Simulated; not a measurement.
**Straining YHg**

These are results of DFT r2SCAN, scalar-relativistic, plane waves, PAW, not measurements. Settings: 500 eV cutoff, 14×14×14 k-mesh, Gaussian smearing of 0.10 eV, no spin polarisation.

The relaxed crystal:

```xyz
2
Lattice="3.7046 0.0000 0.0000 0.0000 3.7046 0.0000 0.0000 0.0000 3.7046" Properties=species:S:1:pos:R:3 pbc="T T T"
Y     1.8523    1.8523    1.8523
Hg    0.0000    0.0000    0.0000
```

Deformation: all cell vectors scaled alike, the atoms relaxed, all within the symmetry that the strain leaves. Energies are extrapolated to zero smearing. Stress is positive in compression, on the Cartesian axes of the cell above.

Spin–orbit coupling is left out, which can shift energies with elements as heavy as these.

```tsv
strain (%)	ΔE (meV/atom)	a (Å)	b (Å)	c (Å)	σxx (GPa)	σyy (GPa)	σzz (GPa)
-6.0	234.4	3.482	3.482	3.482	20.48	20.48	20.48
-4.0	97.2	3.556	3.556	3.556	11.83	11.83	11.83
-2.0	22.6	3.631	3.631	3.631	5.11	5.11	5.11
+0.0	0.0	3.705	3.705	3.705	0.00	0.00	0.00
+2.0	19.5	3.779	3.779	3.779	-3.80	-3.80	-3.80
+4.0	72.9	3.853	3.853	3.853	-6.57	-6.57	-6.57
+6.0	153.0	3.927	3.927	3.927	-8.52	-8.52	-8.52
```

Cost: 7 runs of about 1.8 core-minutes in all, on Arm Neoverse V1 (shared hosts).